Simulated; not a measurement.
Crystal: TaCuN2.

```
Ta Cu N
1.0
     1.56800    0.90529    5.81267
    -1.56800    0.90529    5.81267
     0.00000   -1.81057    5.81267
Ta Cu N
1 1 2
Direct
  0.50000 0.50000 0.50000
  0.00000 0.00000 0.00000
  0.88100 0.88100 0.88100
  0.11900 0.11900 0.11900
```

Base run:

| Property | Result |
| --- | --- |
| Program | unnamed code |
| Functional | PBEsol |
| Potentials or basis | built-in PAW |
| Cutoff | 420 eV (not typed: the program's choice for these potentials) |
| k mesh | 10 × 10 × 10 |
| Occupations | fermi-dirac, width 0.05 eV |
| Spin | no spin polarisation |
| Hubbard terms | Cu d U = 8 eV, Ta d U = 8 eV |

Its results: band gap on the k mesh 1.44 eV, indirect (least direct gap 1.87 eV); pressure 26.3 GPa; largest force 6.112 eV/Å.

Question: The run is repeated on the same cell with these changes: hubbard terms from Cu d U = 8 eV, Ta d U = 8 eV to none; hubbard projectors from ortho-atomic (the default) to none. What comes out?

Answer: Band gap on the k mesh 0.94 eV, indirect (least direct gap 1.38 eV); pressure 17.6 GPa; largest force 6.408 eV/Å.

The U term pushes filled and empty states of the shell apart.

Caveats: the k mesh misses the band edges, so the gap on the mesh is wider than the one along the path; spin-orbit coupling is left out, which moves the levels of the heavy elements; the PAW data sets come from PBE, with cores solved anew for the run's functional, which leaves a small shift of forces and pressure; forces of over 1 eV/Å show positions far from the minimum, so gaps and moduli don't describe the material at rest.

Wall times with 4 atoms in the input: PBEsol band structure, 9.4 s; PBEsol+U band structure, 13 s. They ran on 2 threads of Arm Neoverse V1. Launch command: `dft run input.yaml --threads 2 --pin off --max-ram 5632MiB --backend cpu --events-out ev --progress --plain --runs-dir out`. This isn't a like-for-like benchmark. The hosts were shared, so the times are rough. The program was a development build.
